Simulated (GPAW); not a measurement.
# Au (Im-3m) in GPAW: further runs

The runs below take Au through band structure, equation of state, with PBEsol, LDA.

Program: GPAW 26.7.0. These are calculated values, not measurements. Logs are shortened: lines on timing, memory, paths and dates and some standing lists are left out, and cuts for length are marked. The log counts tension as positive stress, the text compression.

## 1. The crystal as given

Symmetry: Im-3m, No. 229, cubic system. Conventional cell: a = 3.315 Å, b = 3.315 Å, c = 3.315 Å, α = 90.00°, β = 90.00°, γ = 90.00°. Au (site symmetry m-3m) is surrounded by 8 Au at 2.87 Å.

This isn't the form of Au at room conditions, which is fcc.

## 2. Band structure, PBEsol

Input file run.py:

```python
from ase import Atoms
from ase.dft.bandgap import bandgap
from ase.io import write
from ase.units import GPa
from gpaw import GPAW, PW, setup_paths

setup_paths.insert(0, '.')

atoms = Atoms(['Au'],
              cell=[[-1.657269, 1.657269, 1.657269],
                    [1.657269, -1.657269, 1.657269],
                    [1.657269, 1.657269, -1.657269]],
              scaled_positions=[[0.0, 0.0, 0.0]],
              pbc=True)

calc = GPAW(mode=PW(600),
            xc='PBEsol',
            kpts={'size': (11, 11, 11), 'gamma': True},
            occupations={'name': 'fermi-dirac', 'width': 0.05},
            nbands=14,
            convergence={'density': 1e-05, 'energy': 1e-05},
            maxiter=150,
            txt='gpaw.txt')
atoms.calc = calc
energy = atoms.get_potential_energy()
forces = atoms.get_forces()
stress = atoms.get_stress()
calc.write('gs.gpw')
write('result.traj', atoms)
print(f'Energy: {energy:.6f} eV')
print('Forces (eV/A):')
print(forces.round(4))
print('Stress (GPa):', (stress / GPa).round(3))
print('Fermi level:', round(calc.get_fermi_level(), 4), 'eV')
print(f'Gap: {bandgap(calc)[0]:.4f} eV, direct: {bandgap(calc, direct=True)[0]:.4f} eV')

path = atoms.cell.bandpath('GHNGPH,PN', npoints=100, eps=1e-4)
bs_calc = calc.fixed_density(kpts=path, symmetry='off', nbands=21,
                             convergence={'bands': 'CBM+6.0', 'eigenstates': 1e-6}, txt='bands.txt')
bs = bs_calc.band_structure()
bs.write('bs.json')
print(f'Gap on the path: {bandgap(bs_calc)[0]:.4f} eV')
```

Potentials or basis: PAW data sets generated in the run's folder for this functional, pw.

Started as:

```sh
$ gpaw-setup -f PBEsol Au
$ OMP_NUM_THREADS=1 python run.py
```

gpaw.txt:

```text
__  _  _
 | _ |_)|_||  |
 |__||  | ||/\| - 26.7.0

Input parameters:
  mode=PW(ecut=600.0),
  convergence={'density': 1e-05, 'energy': 1e-05},
  kpts=MonkhorstPack(size=(11, 11, 11), gamma=True),
  maxiter=150,
  nbands=14,
  occupations=Occupations(name='fermi-dirac', width=0.05),
  xc=XC(name='PBEsol')

Diagonalizing LCAO Hamiltonian
Converting LCAO to pw mode

       Au

Atoms  # Å, Bohr magnetons
|   | symbol |        x |        y |        z |    initial magnetic moments |
|---|--------|----------|----------|----------|-----------------------------|
| 0 |     Au | 0.000000 | 0.000000 | 0.000000 | ( 0.0000,  0.0000,  0.0000) |

Unit cell  # Å
| periodic |         x |         y |         z |  lengths |     angles |
|----------|-----------|-----------|-----------|----------|------------|
|      yes | -1.657269 |  1.657269 |  1.657269 | 2.870474 | 109.471221 |
|      yes |  1.657269 | -1.657269 |  1.657269 | 2.870474 | 109.471221 |
|      yes |  1.657269 |  1.657269 | -1.657269 | 2.870474 | 109.471221 |

Number of symmetries: 48
Symmetry operations  # r_c * U_cc + t_c -> r_c
|    | kind |            matrix            |
|----|------|------------------------------|
|  0 |  σ   |  1, 1, 1,  0, 0,-1,  0,-1, 0 |
|  1 |  C4  |  1, 1, 1,  0, 0,-1, -1, 0, 0 |
|  2 |  C2  |  1, 1, 1,  0,-1, 0,  0, 0,-1 |
|  3 |  S6  |  1, 1, 1,  0,-1, 0, -1, 0, 0 |
|  4 |  S6  |  1, 1, 1, -1, 0, 0,  0, 0,-1 |
|  5 |  C4  |  1, 1, 1, -1, 0, 0,  0,-1, 0 |
|  6 |  E   |  1, 0, 0,  0, 1, 0,  0, 0, 1 |
|  7 |  σ   |  1, 0, 0,  0, 1, 0, -1,-1,-1 |
|  8 |  σ   |  1, 0, 0,  0, 0, 1,  0, 1, 0 |
|  9 |  C3  |  1, 0, 0,  0, 0, 1, -1,-1,-1 |
| 10 |  C3  |  1, 0, 0, -1,-1,-1,  0, 1, 0 |
| 11 |  σ   |  1, 0, 0, -1,-1,-1,  0, 0, 1 |
| 12 |  σ   |  0, 1, 0,  1, 0, 0,  0, 0, 1 |
| 13 |  C2  |  0, 1, 0,  1, 0, 0, -1,-1,-1 |
| 14 |  C3  |  0, 1, 0,  0, 0, 1,  1, 0, 0 |
| 15 |  S4  |  0, 1, 0,  0, 0, 1, -1,-1,-1 |
| 16 |  S4  |  0, 1, 0, -1,-1,-1,  1, 0, 0 |
| 17 |  C3  |  0, 1, 0, -1,-1,-1,  0, 0, 1 |
| 18 |  C3  |  0, 0, 1,  1, 0, 0,  0, 1, 0 |
| 19 |  S4  |  0, 0, 1,  1, 0, 0, -1,-1,-1 |
| 20 |  σ   |  0, 0, 1,  0, 1, 0,  1, 0, 0 |
| 21 |  C3  |  0, 0, 1,  0, 1, 0, -1,-1,-1 |
| 22 |  C2  |  0, 0, 1, -1,-1,-1,  1, 0, 0 |
| 23 |  S4  |  0, 0, 1, -1,-1,-1,  0, 1, 0 |
| 24 |  C4  |  0, 0,-1,  1, 1, 1,  0,-1, 0 |
| 25 |  σ   |  0, 0,-1,  1, 1, 1, -1, 0, 0 |
| 26 |  S6  |  0, 0,-1,  0,-1, 0,  1, 1, 1 |
| 27 |  C2  |  0, 0,-1,  0,-1, 0, -1, 0, 0 |
| 28 |  C4  |  0, 0,-1, -1, 0, 0,  1, 1, 1 |
| 29 |  S6  |  0, 0,-1, -1, 0, 0,  0,-1, 0 |
| 30 |  S6  |  0,-1, 0,  1, 1, 1,  0, 0,-1 |
| 31 |  C4  |  0,-1, 0,  1, 1, 1, -1, 0, 0 |
| 32 |  C4  |  0,-1, 0,  0, 0,-1,  1, 1, 1 |
| 33 |  S6  |  0,-1, 0,  0, 0,-1, -1, 0, 0 |
| 34 |  σ   |  0,-1, 0, -1, 0, 0,  1, 1, 1 |
| 35 |  C2  |  0,-1, 0, -1, 0, 0,  0, 0,-1 |
| 36 |  C2  | -1, 0, 0,  1, 1, 1,  0, 0,-1 |
| 37 |  S6  | -1, 0, 0,  1, 1, 1,  0,-1, 0 |
| 38 |  S6  | -1, 0, 0,  0, 0,-1,  1, 1, 1 |
| 39 |  C2  | -1, 0, 0,  0, 0,-1,  0,-1, 0 |
| 40 |  C2  | -1, 0, 0,  0,-1, 0,  1, 1, 1 |
| 41 |  i   | -1, 0, 0,  0,-1, 0,  0, 0,-1 |
| 42 |  S4  | -1,-1,-1,  1, 0, 0,  0, 1, 0 |
| 43 |  C3  | -1,-1,-1,  1, 0, 0,  0, 0, 1 |
| 44 |  C3  | -1,-1,-1,  0, 1, 0,  1, 0, 0 |
| 45 |  σ   | -1,-1,-1,  0, 1, 0,  0, 0, 1 |
| 46 |  S4  | -1,-1,-1,  0, 0, 1,  1, 0, 0 |
| 47 |  C2  | -1,-1,-1,  0, 0, 1,  0, 1, 0 |

BZ-sampling:
  Number of BZ points: 1331
  Number of IBZ points: 56

  Monkhorst-Pack size: [11, 11, 11]
  Monkhorst-Pack shift: [0, 0, 0]

K-points  # in reciprocal-cell coordinates
|     |                                coordinates |     weight |
|-----|--------------------------------------------|------------|
|   0 | (  0.00000000,   0.00000000,   0.00000000) | 0.00075131 |
|   1 | (  0.09090909,   0.00000000,   0.00000000) | 0.00901578 |
|   2 | (  0.09090909,   0.09090909,  -0.09090909) | 0.00450789 |
|   3 | (  0.18181818,   0.00000000,  -0.09090909) | 0.01803156 |
|   4 | (  0.18181818,   0.00000000,   0.00000000) | 0.00901578 |
|   5 | (  0.18181818,   0.09090909,  -0.09090909) | 0.01803156 |
|   6 | (  0.18181818,   0.18181818,  -0.18181818) | 0.00450789 |
|   7 | (  0.27272727,  -0.09090909,  -0.09090909) | 0.00601052 |
|   8 | (  0.27272727,   0.00000000,  -0.09090909) | 0.03606311 |
|   9 | (  0.27272727,   0.00000000,   0.00000000) | 0.00901578 |
| ... |                                            |            |
|  55 | (  0.45454545,   0.45454545,   0.45454545) | 0.00601052 |

Plane wave coefficients: 621
Cutoff: 600.0 eV

Spin-components: 1 (collinear spins)
Bands:           14
Projectors:      6
Spin-degeneracy: 2
Datatype:        complex128

Parallelization:
  kpt:    1
  domain: 1
  band:   1

Density:
  Valence electrons: 11.0
  Components: 1
  Grid points: [18 18 18]
  Charge: 0.0  # |e|

Potential:
  Grid points: [18 18 18]

species:
  Au:
    name:    Gold
    Z:       79.0
    valence: 11
    core:    68
    charge:  0.0  # [|e|]
    compensation charges:
      type: gauss
      rc: 0.42  # [Å]
      lmax: 2
    cutoffs:
      filter: 2.33  # [Å]
      core: 2.81  # [Å]
    projectors
    | kind |    occ | energy [eV] | rcut [Å] |
    |------|--------|-------------|----------|
    |   6s |  1.000 |      -5.766 |    1.323 |
    |   6p |  0.000 |      -0.708 |    1.323 |
    |   5d | 10.000 |      -6.915 |    1.323 |
    |    s |        |      21.446 |    1.323 |
    |    p |        |      26.504 |    1.323 |
    |    d |        |      20.296 |    1.323 |

    Using partial waves for Au as LCAO basis

Reference energy: -516455.655722  # eV

eigensolver:
  PPCG
  Converge bands: occupied
  niter=2

density mixing:
  MSR1-Mixer
  Pratt-step length: 0.05
  Maximum mixing coefficient: 0.75
  Old densities: 10
  SVD Regularization: 0.005
  Good broyden scale: 1.0
  Trust region scale: 1.0
  Backstep threshold: 4.0
  History deletion threshold: 6.0
  Fourier metric: weight=20.0, sigma=0.015

occupation numbers:
  Fermi-Dirac:
    width: 0.0500  # eV

poisson solver:
  ecut: 4800.0  # eV

xc functional:
  name: PBEsol with 2 nearest neighbor stencil

convergence criteria:
- Maximum integral of absolute [dens]ity change: 1e-05 electrons / valence electron
- Maximum [total energy] change in last 3 cyles: 1e-05 eV / valence electron
- Maximum integral of absolute [eigenst]ate change: 4e-08 eV^2 / valence electron
maximum number of iterations: 150

SCF iterations
|iter     | |      energy | eigst |  dens |
|---------|-|-------------|-------|-------|
|iter:   1| |   -4.120871 | -0.46 |       |
|iter:   2| |   -4.047705 | -2.89 | -1.06 |
|iter:   3| |   -3.786403 | -2.14 | -1.11 |
|iter:   4| |   -3.784036 | -4.41 | -2.05 |
|iter:   5| |   -3.783258 | -4.44 | -2.34 |
|iter:   6| |   -3.783258 | -7.51c| -3.87 |
|iter:   7| |   -3.783258c| -7.53c| -4.20 |
|iter:   8| |   -3.783258c| -8.96c| -5.24c|

Converged in 8 steps
Energy contributions relative to reference atoms: (reference = -516455.655722)

Energy contributions:
  Kinetic:         -13.998273
  Coulomb:          11.792209
  Zero:              0.141913
  External:          0.000000
  Xc:               -1.716096
  Entropy:          -0.006021
  Spinorbit:         0.000000
  ----------------------------
  Free energy:      -3.786269
  Extrapolated:     -3.783258

dipole moment: (-5.669790, -5.669790, -5.669790)  # |e|*Ang

Fermi level: 8.552
Eigenvalues  # (at kpt = [0.000, 0.000, 0.000])
| band index |      eig [eV] | occ [0-2] |
|------------|---------------|-----------|
|          0 |        -0.535 |     2.000 |
|          1 |         4.178 |     2.000 |
|          2 |         4.178 |     2.000 |
|          3 |         4.178 |     2.000 |
|          4 |         5.919 |     2.000 |
|          5 |         5.919 |     2.000 |
|          6 |        26.336 |     0.000 |
|          7 |        26.336 |     0.000 |
|          8 |        26.336 |     0.000 |
|          9 |        32.061 |     0.000 |
|         10 |        32.061 |     0.000 |
|         11 |        32.061 |     0.000 |
|         12 |        32.987 |     0.000 |
|         13 |        32.987 |     0.000 |

No gap
No difference between direct/indirect transitions

Forces  # eV/Ang
|       x |       y |       z |
|---------|---------|---------|
| 0.00000 | 0.00000 | 0.00000 |  # Au   0

Stress tensor  # eV/Ang^3
|        x |         y |         z |
|----------|-----------|-----------|
| 0.042180 |  0.000000 |  0.000000 |
| 0.000000 |  0.042180 | -0.000000 |
| 0.000000 | -0.000000 |  0.042180 |

# Writing to gs.gpw (mode='')
```

It took 29 s on 1 thread of Arm Neoverse V1, shared host; peak memory 0.18 GiB.

What came out:

| Quantity | Value |
| --- | --- |
| Free energy | -3.7863 eV |
| Pressure | -6.8 GPa |
| Band gap along the path | none (metal or under the smearing width) |

Levels at the corners of the path, in eV from the Fermi level:
| point | band 2 | band 3 | band 4 | band 5 | band 6 | band 7 | band 8 |
| --- | --- | --- | --- | --- | --- | --- | --- |
| Γ | -4.37 | -4.37 | -4.37 | -2.63 | -2.63 | 17.78 | 17.78 |
| H | -6.13 | -1.59 | -1.59 | -1.59 | 6.43 | 6.43 | 6.43 |
| N | -5.36 | -2.77 | -2.46 | -1.25 | -0.30 | 3.36 | 12.99 |
| Γ | -4.37 | -4.37 | -4.37 | -2.63 | -2.63 | 17.78 | 17.78 |
| P | -4.83 | -4.83 | -2.42 | -2.42 | 2.92 | 7.06 | 7.06 |
| H | -6.13 | -1.59 | -1.59 | -1.59 | 6.43 | 6.43 | 6.43 |
| P | -4.83 | -4.83 | -2.42 | -2.42 | 2.92 | 7.06 | 7.06 |
| N | -5.36 | -2.77 | -2.46 | -1.25 | -0.30 | 3.36 | 12.99 |

Caveat: with this Au data set, volumes or pressures lay over 1.5 % or 2 GPa off other programs in two to four cells of ten; spin-orbit coupling is left out, which moves the levels of the heavy elements.

## 3. Band structure, LDA

Changes to run.py since step 2:

```diff
@@ -4,5 +4,3 @@
 from ase.units import GPa
-from gpaw import GPAW, PW, setup_paths
-
-setup_paths.insert(0, '.')
+from gpaw import GPAW, PW
 
@@ -16,3 +14,3 @@
 calc = GPAW(mode=PW(600),
-            xc='PBEsol',
+            xc='LDA',
             kpts={'size': (11, 11, 11), 'gamma': True},
```

Potentials or basis: the program's PAW data sets (release 1.2.1) made for this functional, pw.

Started as:

```sh
$ OMP_NUM_THREADS=1 python run.py
```

It took 26 s on 1 thread of Arm Neoverse V1, shared host; peak memory 0.18 GiB.

It converged, with:

- Free energy: -4.2924 eV
- Pressure: -10.6 GPa
- Band gap along the path: none (metal or under the smearing width)

Levels at the corners of the path, in eV from the Fermi level:
| point | band 2 | band 3 | band 4 | band 5 | band 6 | band 7 | band 8 |
| --- | --- | --- | --- | --- | --- | --- | --- |
| Γ | -4.37 | -4.37 | -4.37 | -2.61 | -2.61 | 18.05 | 18.05 |
| H | -6.11 | -1.57 | -1.57 | -1.57 | 6.44 | 6.44 | 6.44 |
| N | -5.35 | -2.75 | -2.44 | -1.23 | -0.28 | 3.32 | 13.12 |
| Γ | -4.37 | -4.37 | -4.37 | -2.61 | -2.61 | 18.05 | 18.05 |
| P | -4.82 | -4.82 | -2.40 | -2.40 | 2.85 | 7.10 | 7.10 |
| H | -6.11 | -1.57 | -1.57 | -1.57 | 6.44 | 6.44 | 6.44 |
| P | -4.82 | -4.82 | -2.40 | -2.40 | 2.85 | 7.10 | 7.10 |
| N | -5.35 | -2.75 | -2.44 | -1.23 | -0.28 | 3.32 | 13.12 |

Caveat: with this Au data set, volumes or pressures lay over 1.5 % or 2 GPa off other programs in two to four cells of ten; spin-orbit coupling is left out, which moves the levels of the heavy elements.

## 4. Equation of state, LDA

Input file run.py:

```python
from ase import Atoms
from ase.eos import EquationOfState
from ase.io import Trajectory
from ase.units import GPa
from gpaw import GPAW, PW

atoms = Atoms(['Au'],
              cell=[[-1.657269, 1.657269, 1.657269],
                    [1.657269, -1.657269, 1.657269],
                    [1.657269, 1.657269, -1.657269]],
              scaled_positions=[[0.0, 0.0, 0.0]],
              pbc=True)

traj = Trajectory('eos.traj', 'w')
volumes, energies = [], []
for x in [0.94, 0.96, 0.98, 1.0, 1.02, 1.04, 1.06]:
    a = atoms.copy()
    a.set_cell(atoms.cell * x**(1 / 3), scale_atoms=True)
    calc = GPAW(mode=PW(600),
                xc='LDA',
                kpts={'size': (11, 11, 11), 'gamma': True},
                occupations={'name': 'fermi-dirac', 'width': 0.05},
                nbands=14,
                convergence={'density': 1e-05, 'energy': 1e-05},
                maxiter=150,
                txt=f'eos-{x:.2f}.txt')
    a.calc = calc
    energies.append(a.get_potential_energy(force_consistent=True))
    volumes.append(a.get_volume())
    p = -a.get_stress()[:3].mean() / GPa
    calc.write(f'eos-{x:.2f}.gpw')
    traj.write(a)
    print(f'{x:.2f} {volumes[-1]:10.4f} A^3 {energies[-1]:14.6f} eV {p:9.3f} GPa', flush=True)

v0, e0, B = EquationOfState(volumes, energies, eos='birchmurnaghan').fit()
print(f'V0 = {v0:.4f} A^3, E0 = {e0:.6f} eV, B0 = {B / GPa:.2f} GPa')
```

Started as:

```sh
$ OMP_NUM_THREADS=1 python run.py
```

It took 67 s on 1 thread of Arm Neoverse V1, shared host; peak memory 0.18 GiB.

Results (log left out):

```yaml
Equilibrium_volume: "16.97 Å³/atom (rough: see the caveat)"
Bulk_modulus: 183 GPa (rough)
```

Energy against volume, from the lowest point:
| volume (Å³/atom) | energy (meV/atom) |
| --- | --- |
| 17.115 | 0.00 |
| 17.479 | 7.56 |
| 17.843 | 22.46 |
| 18.207 | 43.66 |
| 18.571 | 70.29 |
| 18.935 | 101.61 |
| 19.299 | 136.97 |

Caveat: with this Au data set, volumes or pressures lay over 1.5 % or 2 GPa off other programs in two to four cells of ten; the minimum lies near or beyond the end of the volumes run. The run has no spin-orbit coupling, so splittings on Au are missing.

## 5. For comparison

An earlier run on the cell as given: functional PBEsol; potentials or basis PAW data sets generated in the run's folder for this functional; cutoff 600 eV; basis pw; k mesh 11 × 11 × 11; occupations fermi-dirac, width 0.05 eV; no spin polarisation.

* Pressure: -6.8 GPa
* Band gap on the k mesh: none (metal or under the smearing width)

## 6. The runs side by side

| task | level | potentials or basis | band path | band points | pressure (GPa) |
| --- | --- | --- | --- | --- | --- |
| band structure | PBEsol | PAW data sets generated in the run's folder for this functional, pw | GHNGPH,PN | 100 | -6.8 |
| band structure | LDA | the program's PAW data sets (release 1.2.1) made for this functional, pw | GHNGPH,PN | 100 | -10.6 |
| equation of state | LDA | the program's PAW data sets (release 1.2.1) made for this functional, pw | - | - | - |
| single point | PBEsol | PAW data sets generated in the run's folder for this functional, pw | - | - | -6.8 |

Alike in all rows: no spin polarisation; cell as given; k mesh 11 × 11 × 11; cutoff (eV) 600; smearing fermi-dirac 0.05 eV.

Caveats: with this Au data set, volumes or pressures lay over 1.5 % or 2 GPa off other programs in two to four cells of ten; spin-orbit coupling is left out, which moves the levels of the heavy elements (some runs); the minimum lies near or beyond the end of the volumes run (some runs).

Total energies depend on the potentials used, so only differences within one code and one set of settings carry meaning.
